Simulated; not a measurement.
Mo2N:

```
Mo N
1.0
    -2.10000    2.10000    4.00000
     2.10000   -2.10000    4.00000
     2.10000    2.10000   -4.00000
Mo N
4 2
Cartesian
  0.0000 0.0000 5.9360
  2.1000 0.0000 3.9360
  2.1000 0.0000 0.0640
  0.0000 0.0000 2.0640
  0.0000 2.1000 2.0000
  0.0000 0.0000 0.0000
```

* Program: an electronic-structure code
* Task: single point
* Functional: PBE
* Potentials or basis: built-in PAW
* Cutoff: 420 eV (not typed: the program's choice for these potentials)
* k mesh: 9 × 9 × 9
* Occupations: fermi-dirac, width 0.05 eV
* Spin: no spin polarisation

On this cell: pressure 10.6 GPa; largest force 0.383 eV/Å; band gap on the k mesh none (metal or under the smearing width).

The same run follows on a disturbed copy (atoms moved at random, drawn with an rms of 0.05 Å):

```xyz
6
Lattice="-2.1000 2.1000 4.0000 2.1000 -2.1000 4.0000 2.1000 2.1000 -4.0000" Properties=species:S:1:pos:R:3 pbc="T T T"
Mo    0.0539    0.0019    5.9464
Mo    2.0881    0.0033    3.9153
Mo    2.1008    0.0475    0.1038
Mo   -0.0097    0.0436    2.0383
N    -0.0467    2.0498    1.9952
N    -0.0462    0.0279   -0.0061
```

Task: What changes?

Result: The energy (extrapolated to zero smearing) moves by +22.1 meV/atom; pressure 12.0 GPa; largest force 1.610 eV/Å; band gap on the k mesh none (metal or under the smearing width).

Forces on the atoms (eV/Å):
```
Mo  -1.459  0.098 -0.674
Mo   0.284  0.391 -0.016
Mo  -0.295 -0.087 -0.291
Mo   0.180 -1.061  0.767
N    0.933  0.921  0.249
N    0.356 -0.261 -0.036
```

Stress tensor (GPa, compression positive):
```
13.15 -0.33 -0.87
-0.33 12.63  0.95
-0.87  0.95 10.32
```

Of two timed runs behind this (PBE single point; inputs of 6 atoms), the shorter took 22 s of wall time and the longer 2.2 min, on 2 threads of AMD EPYC (Zen 3). Launch command: `dft run input.yaml --threads 2 --pin off --max-ram 5632MiB --backend cpu --events-out ev --progress --plain --runs-dir out`. The hosts were shared with other jobs. The program was a development build.
